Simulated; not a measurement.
**TiPd across functionals**

```
Ti Pd
1.0
     3.17580    0.00000    0.00000
     0.00000    3.17580    0.00000
     0.00000    0.00000    3.17580
Ti Pd
1 1
Cartesian
  1.5879 1.5879 1.5879
  0.0000 0.0000 0.0000
```

Atom numbers follow the list: Ti1, Pd2.

Conventional cell: a = 3.176 Å, b = 3.176 Å, c = 3.176 Å, α = 90.00°, β = 90.00°, γ = 90.00°. Around Ti (atom 1) lie 8 Pd at 2.75 Å. Around Pd (atom 2) lie 8 Ti at 2.75 Å.

Structure from Materials Project entry mp-11546 (possibly hypothetical), not relaxed further.

Spin polarisation is left out, and whether a magnetic state lies lower isn't shown here.

One fixed cell is solved with several functionals by all-electron LAPW, scalar-relativistically. A positive pressure means that the functional wants a larger cell.

Numerical set-up: a Γ-centred 13×13×13 k mesh, Fermi–Dirac smearing of 0.05 eV, basis error target 0.5 meV/atom, no spin polarisation.

Problem. One of the runs gave P (GPa) = -3.01, lowest level at Γ above −25 eV, from the valence-band top or, without a gap, the Fermi level (eV) = -7.74. Which setting was it?
A. r²SCAN
B. PBEsol
C. LDA
D. PBE

Solution. A. The full set:
```json
{"setting": "LDA", "P (GPa)": "-11.04", "lowest level at Γ above −25 eV, from the valence-band top or, without a gap, the Fermi level (eV)": "-7.30"}
{"setting": "PBEsol", "P (GPa)": "-6.36", "lowest level at Γ above −25 eV, from the valence-band top or, without a gap, the Fermi level (eV)": "-7.35"}
{"setting": "r²SCAN", "P (GPa)": "-3.01", "lowest level at Γ above −25 eV, from the valence-band top or, without a gap, the Fermi level (eV)": "-7.74"}
{"setting": "PBE", "P (GPa)": "0.06", "lowest level at Γ above −25 eV, from the valence-band top or, without a gap, the Fermi level (eV)": "-7.30"}
```

Time and hardware: 4 timed runs behind this (inputs of 2 atoms) took 29 to 37 s of wall time each, on one thread of Arm Neoverse V1 (where recorded). Launch command of the longest: `dft run input.yaml --threads 1 --pin off --max-ram 2048MiB --backend cpu --events-out ev --progress --plain --runs-dir out`. Some hosts were shared, and the program was a development build.
